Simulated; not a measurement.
Runs of the program on YSb. It takes space group Fm-3m (No. 225, cubic). Conventional cell: a = 6.190 Å, b = 6.190 Å, c = 6.190 Å, α = 90.00°, β = 90.00°, γ = 90.00°. Around Sb (site symmetry m-3m) lie 6 Y at 3.10 Å. Y (site symmetry m-3m) has 6 Sb at 3.10 Å as nearest neighbours.

```csv
level,cutoff (eV),gap on the mesh (eV),pressure (GPa)
r2SCAN0,500,-,0.0
r2SCAN,500,none,(a)
HSE06,420,none,-0.1
PBEsol,420,none,-2.0
PBE0,420,-,-0.1
```

Alike in all rows: task projected density of states; potentials or basis built-in PAW; no spin polarisation; cell as given; k mesh 4 × 4 × 4; smearing fermi-dirac 0.05 eV; the mesh is coarse, so values aren't converged.

**Question.** Estimate the missing entries.

**Answer.** (a) 0.6.

Caveats: all runs use coarse meshes; the PAW data sets come from PBE, with cores solved anew for the run's functional, which leaves a small shift of forces and pressure; the density of states is complete only up to the lowest level of the last band computed; the thresholds are loose for stress (some runs).

A k mesh can miss the band edges, and the runs leave out spin-orbit coupling on Sb, Y.

A gap of «none» marks a metal or a gap under the smearing width.

Cost: 5 timed runs behind this (inputs of 2 atoms) needed 0.74 to 12 s of wall time each (median 9.5 s), on 2 threads of Intel Xeon 6975P-C (Granite Rapids). Launch command: `dft run input.yaml --threads 2 --pin off --max-ram 5632MiB --backend cpu --events-out ev --progress --plain --runs-dir out`. The hosts were shared, so the times are rough. The program was a development build.
